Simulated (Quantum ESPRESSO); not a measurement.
The system is TaRu.

```xyz
2
Lattice="3.1870 0.0000 0.0000 0.0000 3.1870 0.0000 0.0000 0.0000 3.1870" Properties=species:S:1:pos:R:3 pbc="T T T"
Ta    1.5433    1.5920    1.6157
Ru   -0.0075   -0.0529    0.0197
```

The cell isn't the ideal one: atoms moved at random, drawn with an rms of 0.05 Å.

Below is the output of Quantum ESPRESSO 7.5 for this cell. Logs are shortened: lines on timing, memory, paths and dates and some standing lists are left out, and cuts for length are marked.

```text
This program is part of the open-source Quantum ESPRESSO suite
     for quantum simulation of materials; please cite
[... 6 lines left out ...]
     --------------------
     sticks:   dense  smooth     PW     G-vecs:    dense   smooth      PW
     Sum        1273     681    221                34049    13613    2373

     Using Slab Decomposition

     bravais-lattice index     =            0
     lattice parameter (alat)  =       6.0226  a.u.
     unit-cell volume          =     218.4453 (a.u.)^3
     number of atoms/cell      =            2
     number of atomic types    =            2
     number of electrons       =        29.00
     number of Kohn-Sham states=           22
     kinetic-energy cutoff     =      60.0000  Ry
     charge density cutoff     =     440.0000  Ry
     scf convergence threshold =      4.0E-10
     mixing beta               =       0.5000
     number of iterations used =            8  plain     mixing
     Exchange-correlation= PBE
                           (   1   4   3   4   0   0   0)

     celldm(1)=   6.022557  celldm(2)=   0.000000  celldm(3)=   0.000000
     celldm(4)=   0.000000  celldm(5)=   0.000000  celldm(6)=   0.000000

     crystal axes: (cart. coord. in units of alat)
               a(1) = (   1.000000   0.000000   0.000000 )
               a(2) = (   0.000000   1.000000   0.000000 )
               a(3) = (   0.000000   0.000000   1.000000 )

     reciprocal axes: (cart. coord. in units 2 pi/alat)
               b(1) = (  1.000000  0.000000  0.000000 )
               b(2) = (  0.000000  1.000000  0.000000 )
               b(3) = (  0.000000  0.000000  1.000000 )

     PseudoPot. # 1 for Ta read from file:
     Ta_pbe_v1.uspp.F.UPF
     Pseudo is Ultrasoft + core correction, Zval = 13.0
     Generated by new atomic code, or converted to UPF format
     Using radial grid of  921 points,  7 beta functions with:
                l(1) =   0
                l(2) =   0
                l(3) =   1
                l(4) =   1
                l(5) =   2
                l(6) =   2
                l(7) =   3
     Q(r) pseudized with  6 coefficients,  rinner =    1.300   1.300   1.300
                                                       1.300   1.300   1.300
                                                       1.300

     PseudoPot. # 2 for Ru read from file:
     Ru_ONCV_PBE-1.0.oncvpsp.upf
     Pseudo is Norm-conserving, Zval = 16.0
     Generated using ONCVPSP code by D. R. Hamann
     Using radial grid of 1458 points,  6 beta functions with:
                l(1) =   0
                l(2) =   0
                l(3) =   1
                l(4) =   1
                l(5) =   2
                l(6) =   2

     atomic species   valence    mass     pseudopotential
     Ta               13.00   180.94790     Ta( 1.00)
     Ru               16.00   101.07000     Ru( 1.00)

     No symmetry found

   Cartesian axes

     site n.     atom                  positions (alat units)
         1        Ta     tau(   1) = (   0.4842480   0.4995210   0.5069700  )
         2        Ru     tau(   2) = (  -0.0023460  -0.0166010   0.0061690  )

     number of k points=   260  Fermi-Dirac smearing, width (Ry)=  0.0037

     Number of k-points >= 100: set verbosity='high' to print them.

     Dense  grid:    34049 G-vectors     FFT dimensions: (  45,  45,  45)

     Smooth grid:    13613 G-vectors     FFT dimensions: (  30,  30,  30)

     Initial potential from superposition of free atoms

     starting charge      28.9983, renormalised to      29.0000

     negative rho (up, down):  9.402E-02 0.000E+00
     Starting wfcs are   23 randomized atomic wfcs

     Self-consistent Calculation

     iteration #  1     ecut=    60.00 Ry     beta= 0.50
     Davidson diagonalization with overlap
     ethr =  1.00E-02,  avg # of iterations =  3.7

     negative rho (up, down):  9.636E-02 0.000E+00

     total energy              =    -330.22641665 Ry
     estimated scf accuracy    <       0.48066294 Ry

     iteration #  2     ecut=    60.00 Ry     beta= 0.50
     Davidson diagonalization with overlap
     ethr =  1.66E-03,  avg # of iterations =  2.0

     negative rho (up, down):  9.703E-02 0.000E+00

     total energy              =    -330.09794616 Ry
     estimated scf accuracy    <       3.37573550 Ry
[... 64 lines left out ...]
     iteration # 10     ecut=    60.00 Ry     beta= 0.50
     Davidson diagonalization with overlap
     ethr =  4.18E-11,  avg # of iterations =  2.0

     negative rho (up, down):  9.991E-02 0.000E+00

     total energy              =    -330.46793972 Ry
     estimated scf accuracy    <          1.2E-09 Ry

     iteration # 11     ecut=    60.00 Ry     beta= 0.50
     Davidson diagonalization with overlap
     ethr =  4.02E-12,  avg # of iterations =  2.0

     negative rho (up, down):  9.991E-02 0.000E+00

     End of self-consistent calculation

     Number of k-points >= 100: set verbosity='high' to print the bands.

     the Fermi energy is    21.2607 ev

!    total energy              =    -330.46793972 Ry
     estimated scf accuracy    <          5.7E-11 Ry
     smearing contrib. (-TS)   =      -0.00195724 Ry
     internal energy E=F+TS    =    -330.46598248 Ry

     The total energy is F=E-TS. E is the sum of the following terms:
     one-electron contribution =     -58.79254629 Ry
     hartree contribution      =      45.93542864 Ry
     xc contribution           =     -62.05743669 Ry
     ewald contribution        =    -255.55142814 Ry

     convergence has been achieved in  11 iterations

     negative rho (up, down):  9.991E-02 0.000E+00

     Forces acting on atoms (cartesian axes, Ry/au):

     atom    1 type  1   force =     0.00654064   -0.00773507   -0.00040192
     atom    2 type  2   force =    -0.00654064    0.00773507    0.00040192

     Total force =     0.014337     Total SCF correction =     0.000001

     Computing stress (Cartesian axis) and pressure

     negative rho (up, down):  9.991E-02 0.000E+00
          total   stress  (Ry/bohr**3)                   (kbar)     P=      -28.28
  -0.00019540  -0.00000794  -0.00000032          -28.74       -1.17       -0.05
  -0.00000794  -0.00020377   0.00000041           -1.17      -29.97        0.06
  -0.00000032   0.00000041  -0.00017765           -0.05        0.06      -26.13

=------------------------------------------------------------------------------=
   JOB DONE.
=------------------------------------------------------------------------------=
```

Task: Write the input and the command behind it.

Result: Single point with PBE, no spin polarisation. The files as run (others can give the same):

pw.in
```
&CONTROL
  calculation = 'scf'
  prefix = 'pwscf'
  outdir = './tmp'
  pseudo_dir = './pseudo'
  tprnfor = .true.
  tstress = .true.
  disk_io = 'nowf'
/
&SYSTEM
  ibrav = 0
  nat = 2
  ntyp = 2
  ecutwfc = 60
  ecutrho = 440
  nbnd = 22
  occupations = 'smearing'
  smearing = 'fd'
  degauss = 0.00367493
/
&ELECTRONS
  conv_thr = 4d-10
  electron_maxstep = 120
  mixing_beta = 0.5
/
ATOMIC_SPECIES
Ta   180.9479 Ta_pbe_v1.uspp.F.UPF
Ru   101.0700 Ru_ONCV_PBE-1.0.oncvpsp.upf
CELL_PARAMETERS angstrom
   3.1870000000    0.0000000000    0.0000000000
   0.0000000000    3.1870000000    0.0000000000
   0.0000000000    0.0000000000    3.1870000000
ATOMIC_POSITIONS crystal
Ta     0.4842480000    0.4995210000    0.5069700000
Ru    -0.0023460000   -0.0166010000    0.0061690000
K_POINTS automatic
8 8 8 0 0 0
```

Potentials or basis: SSSP 1.3 efficiency PBE.
Command:
```console
$ OMP_NUM_THREADS=1 pw.x -in pw.in > pw.out
```

Cost: the PBE single point behind this (2 atoms in its input) took 2 min (wall time) on one thread of Arm Neoverse V2. The host was shared with other jobs.
